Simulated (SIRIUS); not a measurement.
TlBiSe2 under changes of volume

One of the cells (30.717 Å³/atom); the others are scaled copies at fixed shape and fractional positions:

```
CELL_PARAMETERS angstrom
2.15534 1.24439 7.63521
-2.15534 1.24439 7.63521
0.00000 -2.48878 7.63521
ATOMIC_POSITIONS crystal
Bi 0.00000 0.00000 0.00000
Tl 0.50000 0.50000 0.50000
Se 0.26120 0.26120 0.26120
Se 0.73880 0.73880 0.73880
```

The cell comes from a database or a generator and needn't be the stable form of this composition.

| Quantity | Value |
| --- | --- |
| Program | SIRIUS 7.12.0 |
| Functional | PBE |
| Potentials or basis | all-electron FP-LAPW |
| Cutoff | 167 eV |
| Basis | apw+lo standard |
| k mesh | 7 × 7 × 7 |
| Occupations | fermi-dirac, width 0.05 eV |
| Spin | no spin polarisation |

```tsv
volume (Å³/atom)	energy over the lowest point (meV/atom)	gap on the mesh (eV)
28.308	?	?
28.911	17.79	0.11
29.513	7.82	0.16
30.717	0.00	0.25
31.320	1.11	0.28
31.922	5.33	0.32
```

What does the run at 28.308 Å³/atom give?

Energy over the lowest point 32.16 meV/atom; gap on the mesh 0.06 eV.

Worked out: A Birch-Murnaghan fit of order 3 (a polynomial in V^(-2/3)) to the other rows has its minimum at 30.79 Å³/atom with B0 = V·E''(V) = 44 GPa and B' = 4.8 at fixed shape and positions, which overstates the stiffness. It gives 32.40 meV/atom at 28.308 Å³/atom, against the run's 32.16.

Energies are extrapolated to zero smearing.

Caveats: spin-orbit coupling is left out, which as a rule narrows the gap of such compounds by several tenths of an eV; an odd mesh through Γ misses points on the zone boundary, where band edges often lie.

Run times: 6 timed runs behind this (PBE equation of state; inputs of 4 atoms) took 7.5 to 8.6 min of wall time each (median 8.1 min), on 2 threads of Arm Neoverse V1. The hosts were shared with other jobs, which can slow a run.
